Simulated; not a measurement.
# GaP (P6_3mc): further runs

The runs below take GaP through Born charges and dielectric tensor, band structure, with r2SCAN, PBE.

Everything below comes from runs of the program. Logs are shortened: lines on timing, memory, paths and dates and some standing lists are left out, and cuts for length are marked.

## 1. The structure

The structure is hexagonal, space group P6_3mc (No. 186). The conventional cell has a = 3.842 Å, b = 3.842 Å, c = 6.333 Å, α = 90.00°, β = 90.00°, γ = 120.00°. Ga (site symmetry 3m) has 4 P at 2.36 to 2.37 Å as nearest neighbours. Around P (site symmetry 3m) lie 4 Ga at 2.36 to 2.37 Å.

Measurements of this composition are mostly on another form, of space group No. 216.

## 2. Born charges and dielectric tensor, r2SCAN

Contents of input.yaml:

```yaml
crystal:
  lattice:
    - [3.8417188846, 0.0, 0.0]
    - [-1.9208594423, 3.3270261483, 0.0]
    - [0.0, 0.0, 6.33293273]
  atoms:
    - { symbol: Ga, position: [0.3333333333, 0.6666666667, 5.449e-05] }
    - { symbol: Ga, position: [0.6666666667, 0.3333333333, 0.50005449] }
    - { symbol: P, position: [0.3333333333, 0.6666666667, 0.37394551] }
    - { symbol: P, position: [0.6666666667, 0.3333333333, 0.87394551] }
hamiltonian:
  xc: r2scan
  pseudopotentials: { kind: paw }
kpoints:
  mp_grid: { grid: [8, 8, 4] }
scf:
  occupations: { method: fixed }
output:
  eigenvalues: true
dielectric:
  method: response
```

Potentials or basis: built-in PAW.

Launch:

```sh
dft run input.yaml --threads 2 --pin off --max-ram 5120MiB --backend cpu --events-out ev --progress --plain --runs-dir out
```

The log of the run:

```text
Warning: RAYON_NUM_THREADS=2 ignored (pool sized by the plan → 2); use --threads N
Engine: dft, aarch64-unknown-linux-gnu
Pseudopotentials: kind: paw
Pseudopotential: Ga, paw, valence charge 13, recommended cutoff 500 eV (meta_gga), Ga.paw
Pseudopotential: P, paw, valence charge 5, recommended cutoff 500 eV (meta_gga), P.paw
Functional definition: r2SCAN
  parameter k0 = 0.174
  parameter k1 = 0.065
  parameter a1 = 4.9479
  exchange = r2scan_x(k0 = k0, k1 = k1, a1 = a1)
  correlation = r2scan_c
Crystal: 4 atoms, lattice volume = 80.944 Å³
Basis set: ecut = 500 eV, 2033 PW (Γ), exchange–correlation on 120×120×192 points (64 copies of the dense FFT grid, shifted against one another)
Bands: 22, of which v1, the nominal top of the filled ones, is band 18 counted from 1 (17 counted from 0)
Symmetry: 12 space group operations
k-points: 78 of 256 (irreducible under 2 space group operations, time reversal used)
Non-local potential: Ga, projectors of the file, l = 0: 2, l = 1: 2, l = 2: 3, l = 3: 1
Non-local potential: P, projectors of the file, l = 0: 2, l = 1: 2, l = 2: 2
PAW form: soft (Blöchl's): semilocal exchange-correlation on the pseudo side does not see the compensation charge
PAW frozen core: Ga, regenerated for the run's functional (the file was generated under x = pbe(κ = 0.804, μ = 0.2195149727645171), c = pbe(β = 0.06672455060314922))
PAW frozen core: P, regenerated for the run's functional (the file was generated under x = pbe(κ = 0.804, μ = 0.2195149727645171), c = pbe(β = 0.06672455060314922))
PAW one-centre angular grid: Ga, 590 points (default); XC on 160 Gauss nodes
PAW one-centre angular grid: P, 302 points (default); XC on 160 Gauss nodes
Initial density: superposition of atomic densities (neutral atoms: chi_scale 0, normalization atom), corrected by the library's trained network
Initial wavefunctions: pseudopotential atomic-orbital guess
Functional: x = r2scan, c = r2scan; τ floored in thin density (d = 2e-4 eV/Å³)
SCF iter   1: F=—  HF=-9100.910572 eV  |F-HF|=—  |Δ(HF+E_count)|=         —  Δρ=8.87e-3  dr2=3.80e-2  dr2_τ=1.47e-2  ethr=1.77e-3  ⟨swp⟩=5.0  Hψ=7265  notcnv=0  defer=153
preconditioner: auto → Resta (q_TF=auto, 2.384 Å⁻¹)  ε∞=3.8  [insulator: Δε(μ)=1.655 eV  Ē_g=14.733 eV  n_scr=22 (ndim 8)  ℏωp=24.8 eV  f_vac=0.022  ε∞_Penn≈3.8]
SCF iter   2: F=—  HF=-9100.929047 eV  |F-HF|=—  |Δ(HF+E_count)|=   1.85e-2  Δρ=2.15e-3  dr2=2.14e-3  dr2_τ=1.94e-4  ethr=1.05e-4  ⟨swp⟩=2.8  Hψ=4008  notcnv=0  defer=153
SCF iter   3: F=—  HF=-9100.927913 eV  |F-HF|=—  |Δ(HF+E_count)|=   1.13e-3  Δρ=1.97e-3  dr2=1.32e-3  dr2_τ=2.50e-5  ethr=5.94e-6  ⟨swp⟩=2.3  Hψ=3312  notcnv=0  defer=156
SCF iter   4: F=—  HF=-9100.928046 eV  |F-HF|=—  |Δ(HF+E_count)|=   1.34e-4  Δρ=3.02e-4  dr2=4.33e-5  dr2_τ=1.77e-6  ethr=3.66e-6  ⟨swp⟩=2.0  Hψ=1872  notcnv=0  defer=156
SCF iter   5: F=—  HF=-9100.928061 eV  |F-HF|=—  |Δ(HF+E_count)|=   1.45e-5  Δρ=5.67e-5  dr2=2.22e-6  dr2_τ=2.26e-7  ethr=1.20e-7  ⟨swp⟩=2.0  Hψ=2230  notcnv=0  defer=152
SCF iter   6: F=—  HF=-9100.928063 eV  |F-HF|=—  |Δ(HF+E_count)|=   2.50e-6  Δρ=7.31e-6  dr2=6.78e-8  dr2_τ=1.20e-9  ethr=6.16e-9  ⟨swp⟩=2.9  Hψ=3169  notcnv=0  defer=150
SCF iter   7: F=—  HF=-9100.928063 eV  |F-HF|=—  |Δ(HF+E_count)|=   2.96e-8  Δρ=1.52e-6  dr2=1.82e-9  dr2_τ=5.88e-11  ethr=1.88e-10  ⟨swp⟩=2.0  Hψ=3120  notcnv=0  defer=150
SCF iter   8: F=-9100.928063 eV  HF=-9100.928063 eV  |F-HF|=1.64e-11  |Δ(HF+E_count)|=   1.14e-9  Δρ=3.20e-7  dr2=8.80e-11  dr2_τ=1.52e-12  ethr=1.00e-12  ⟨swp⟩=6.0  Hψ=7726  notcnv=0
SCF 1 converged in 8 iterations: F = -9100.928063 eV  dr2 = 8.80e-11
NSCF: frozen V_eff on 2 k-points
DFPT response loops at Γ: preconditioner auto → Resta (q_TF=auto, 2.384 Å⁻¹)  ε∞=5.9 (no band partly filled); β = 1.00, the filter's whole step (`scf.mixing.beta` (0.50) is not read by the response loops at its default; to damp them type it under 1.00, their step now; it binds the ground state too); Broyden in place of MSR1
── the response to a field inside a basis, on 10×10×6 k-points: an SCF that follows is theirs, and a resumed run solves both again ──
Bands: 19, of which v1, the nominal top of the filled ones, is band 18 counted from 1 (17 counted from 0)
k-points: 90 of 600 (irreducible under 4 space group operations, time reversal used)
Initial density: handed on by an earlier stage of this run
Initial wavefunctions: pseudopotential atomic-orbital guess (no wavefunctions were taken with the density)
Eigensolver: Dense (90 Hₖ)
SCF iter   1: F=—  HF=-9100.918861 eV  |F-HF|=—  |Δ(HF+E_count)|=         —  Δρ=8.71e-5  dr2=3.68e-6  dr2_τ=7.18e-7  ethr=1.00e-1
preconditioner: auto → Resta (q_TF=auto, 2.384 Å⁻¹)  ε∞=4.4  [insulator: Δε(μ)=1.883 eV  Ē_g=13.384 eV  n_scr=22 (ndim 8)  ℏωp=24.8 eV  f_vac=0.021  ε∞_Penn≈4.4]
SCF iter   2: F=—  HF=-9100.918864 eV  |F-HF|=—  |Δ(HF+E_count)|=   2.88e-6  Δρ=5.44e-5  dr2=1.32e-6  dr2_τ=1.72e-7  ethr=1.02e-8
SCF iter   3: F=—  HF=-9100.918865 eV  |F-HF|=—  |Δ(HF+E_count)|=   1.03e-6  Δρ=2.42e-5  dr2=3.55e-7  dr2_τ=2.52e-8  ethr=3.66e-9
SCF iter   4: F=-9100.918865 eV  HF=-9100.918865 eV  |F-HF|=1.20e-8  |Δ(HF+E_count)|=   1.51e-7  Δρ=3.84e-6  dr2=1.30e-8  dr2_τ=1.36e-9  ethr=9.87e-10
SCF 1 converged in 4 iterations: F = -9100.918865 eV  dr2 = 1.30e-8
DFPT response loops at Γ: preconditioner auto → Resta (q_TF=auto, 2.384 Å⁻¹)  ε∞=5.6 (no band partly filled); β = 1.00, the filter's whole step (`scf.mixing.beta` (0.50) is not read by the response loops at its default; to damp them type it under 1.00, their step now; it binds the ground state too); Broyden in place of MSR1
SCF converged after 8 iterations
Free energy (F): -9100.928063 eV
Harris-Foulkes:  -9100.928063 eV  (|F-HF|=1.64e-11)
Internal energy: -9100.928063 eV  (E = F + TS)
E sigma→0 (E₀):  -9100.928063 eV
Fermi energy:    7.007200 eV
--- Per-component energies (eV) ---
  E_band       = -135.251401
  E_kinetic    = 371.035622
  E_local      = -4410.157556  (includes V_loc(G=0)·N_el)
  E_nonlocal   = 920.985586
  E_hartree    = 2043.374014
  E_xc         = -241.977514
  E_vxc        = -249.652344  (∫ρ·V_xc dr)
  E_paw        = -5159.763947  (= ΣΔE_a)
  E_vpaw       = -866.230034  (= ΣTr[D̂ρ^β])
  E_aug_tail   = -0.000085  (compensation charges beyond the density's cutoff)
  E_vtau       = 12.019689  (kinetic-family band-sum trace: ∫τ·v_τ [+ j·A + Jᵃ·Aᵃ] dr)
  E_ewald      = -2622.936358
  E_core_change = -1.487824  (= ΣΔE_core)
  E_smearing   = -0.000000  (= −TS)
  E_closure    = -0.000000  (closes the sum)
  Σ components = -9100.928063   (vs F -9100.928063, Δ=0.00e0)
--- Band table (eV; the first three rows and the last of 78) ---
  k-point 0: bands = ["-8.1852", "-8.0906", "-8.0856", "-8.0856", "-8.0694", "-8.0694", "-7.9885", "-7.9885", "-7.9676", "-7.9676", "-6.1354", "-3.9877", "0.0338", "5.7048", "5.7048", "6.8159", "7.0072", "7.0072", "8.7436", "9.3855", "10.9272", "10.9272"]
  k-point 1: bands = ["-8.1727", "-8.1063", "-8.0837", "-8.0837", "-8.0723", "-8.0723", "-7.9850", "-7.9850", "-7.9702", "-7.9702", "-5.9241", "-4.4944", "0.9281", "5.2008", "5.8588", "5.8588", "6.7660", "6.7660", "8.9510", "10.1818", "11.1487", "11.1487"]
  k-point 2: bands = ["-8.1409", "-8.1409", "-8.0785", "-8.0785", "-8.0785", "-8.0785", "-7.9772", "-7.9772", "-7.9772", "-7.9772", "-5.3262", "-5.3262", "2.8863", "2.8863", "6.2715", "6.2715", "6.2715", "6.2715", "9.5422", "9.5422", "11.7299", "11.7299"]
  k-point 77: bands = ["-8.1945", "-8.1945", "-8.0510", "-8.0510", "-8.0445", "-8.0445", "-7.9885", "-7.9885", "-7.9730", "-7.9730", "-3.6126", "-3.6126", "0.5316", "0.5316", "3.4804", "3.4804", "4.9678", "4.9678", "9.9876", "9.9876", "12.3212", "12.3212"]
--- Dielectric response (ions clamped): 3 representative field directions + reference, inside a basis on a mesh of 600 k-points (Σ response iterations 15) ---
  ε∞ (high-frequency dielectric tensor):
        9.055607     0.000000    -0.000000
        0.000000     9.055607     0.000000
        0.000000     0.000000     9.431600
  Born effective charges Z* (e; rows j = field, columns β = displacement):
    site 0:
         2.04092    0.00000    0.00000
        -0.00000    2.04092    0.00000
         0.00000    0.00000    2.20188
    site 1:
         2.04092    0.00000   -0.00000
        -0.00000    2.04092    0.00000
        -0.00000   -0.00000    2.20188
    site 2:
        -2.04092   -0.00000   -0.00000
         0.00000   -2.04092    0.00000
         0.00000   -0.00000   -2.20188
    site 3:
        -2.04092   -0.00000    0.00000
         0.00000   -2.04092   -0.00000
         0.00000   -0.00000   -2.20188
  Z* charge neutrality: 8.020e-3 e pre-enforcement
  solved inside a basis spanned on kpoints, on 10×10×6 k-points, its susceptibility summed on 14×14×8: ε∞ is read to err by 4.3e-2, Z* by 2.0e-2 e (field_mesh: kpoints solves on kpoints); Z* is corrected for what the basis lacks
```

It took 3.3 min on 2 threads of Arm Neoverse V1, shared host; peak memory 1.5 GiB.

Results:

| Property | Result |
| --- | --- |
| Free energy | -9100.9281 eV |
| Band gap on the k mesh | 1.74 eV, direct |
| Electronic dielectric tensor (diagonal) | 9.06, 9.06, 9.43 |
| Born charges (mean of the diagonal) | Ga +2.09; P -2.09 e |

Electronic dielectric tensor:
```
9.06 0.00 0.00
0.00 9.06 0.00
0.00 0.00 9.43
```

Born effective charge tensors (e):
atom 1, Ga
```
2.04 0.00 0.00
0.00 2.04 0.00
0.00 0.00 2.20
```
atom 2, Ga
```
2.04 0.00 0.00
0.00 2.04 0.00
0.00 0.00 2.20
```
atom 3, P
```
-2.04  0.00  0.00
 0.00 -2.04  0.00
 0.00  0.00 -2.20
```
atom 4, P
```
-2.04  0.00  0.00
 0.00 -2.04  0.00
 0.00  0.00 -2.20
```

Caveat: the PAW data sets come from PBE, with cores solved anew for the run's functional, which leaves a small shift of forces and pressure.

## 3. Band structure, PBE

Changes to input.yaml since step 2:

```diff
@@ -11,11 +11,23 @@
 hamiltonian:
-  xc: r2scan
-  pseudopotentials: { kind: paw }
+  xc: pbe
+  pseudopotentials: { kind: nc, accuracy: standard }
 kpoints:
   mp_grid: { grid: [8, 8, 4] }
+  band_path:
+    path:
+      - [[0.0, 0.0, 0.0], [0.5, 0.0, 0.0], [0.3333333333, 0.3333333333, 0.0], [0.0, 0.0, 0.0], [0.0, 0.0, 0.5], [0.5, 0.0, 0.5], [0.3333333333, 0.3333333333, 0.5], [0.0, 0.0, 0.5]]
+      - [[0.5, 0.0, 0.5], [0.5, 0.0, 0.0]]
+      - [[0.3333333333, 0.3333333333, 0.0], [0.3333333333, 0.3333333333, 0.5]]
+    npoints: 14
 scf:
-  occupations: { method: fixed }
+  occupations: { method: fermi_dirac, width: 0.05 }
+  n_extra_bands: 10
 output:
+  forces: true
+  stress: true
   eigenvalues: true
-dielectric:
-  method: response
+  fatbands: false
+  write_density: true
+  write_potential: true
+  elf: true
+  volumetric_format: npy
```

Potentials or basis: PseudoDojo standard (PBE files).

Launch:

```sh
dft run input.yaml --threads 2 --pin off --max-ram 5120MiB --backend cpu --events-out ev --progress --plain --runs-dir out
```

Run time: 30 s. Hardware: 2 threads of Arm Neoverse V1, shared host; peak memory 0.9 GiB.

It converged, with:

```yaml
Free_energy: -4540.3814 eV
Pressure: 2.6 GPa
Largest_force: 0.004 eV/Å
Band_gap_on_the_k_mesh: 1.37 eV, direct
Band_gap_along_the_path: 1.37 eV, direct
```

Forces on the atoms (eV/Å):
```
Ga   0.000  0.000  0.004
Ga   0.000  0.000  0.004
P    0.000  0.000 -0.004
P    0.000  0.000 -0.004
```

Levels at the corners of the path, in eV from the valence-band top:
```tsv
point	band 14	band 15	band 16	band 17	band 18	band 19	band 20	band 21	band 22	band 23
Γ	-1.24	-1.24	-0.18	0.00	0.00	1.37	1.83	3.65	3.65	4.03
M	-5.67	-4.20	-2.75	-2.47	-1.21	1.53	2.87	3.80	4.63	5.85
K	-6.13	-4.68	-3.12	-3.12	-2.87	2.22	4.98	4.98	6.83	6.89
Γ	-1.24	-1.24	-0.18	0.00	0.00	1.37	1.83	3.65	3.65	4.03
A	-4.02	-0.70	-0.70	-0.70	-0.70	2.14	2.14	4.42	4.42	4.42
L	-6.71	-2.18	-2.18	-2.10	-2.10	1.69	1.69	3.04	3.04	6.93
H	-6.69	-3.96	-3.96	-1.74	-1.74	2.47	2.47	4.82	4.82	6.35
A	-4.02	-0.70	-0.70	-0.70	-0.70	2.14	2.14	4.42	4.42	4.42
L	-6.71	-2.18	-2.18	-2.10	-2.10	1.69	1.69	3.04	3.04	6.93
M	-5.67	-4.20	-2.75	-2.47	-1.21	1.53	2.87	3.80	4.63	5.85
K	-6.13	-4.68	-3.12	-3.12	-2.87	2.22	4.98	4.98	6.83	6.89
H	-6.69	-3.96	-3.96	-1.74	-1.74	2.47	2.47	4.82	4.82	6.35
```

A hybrid or GW would open this gap; PBE tends to underestimate it.
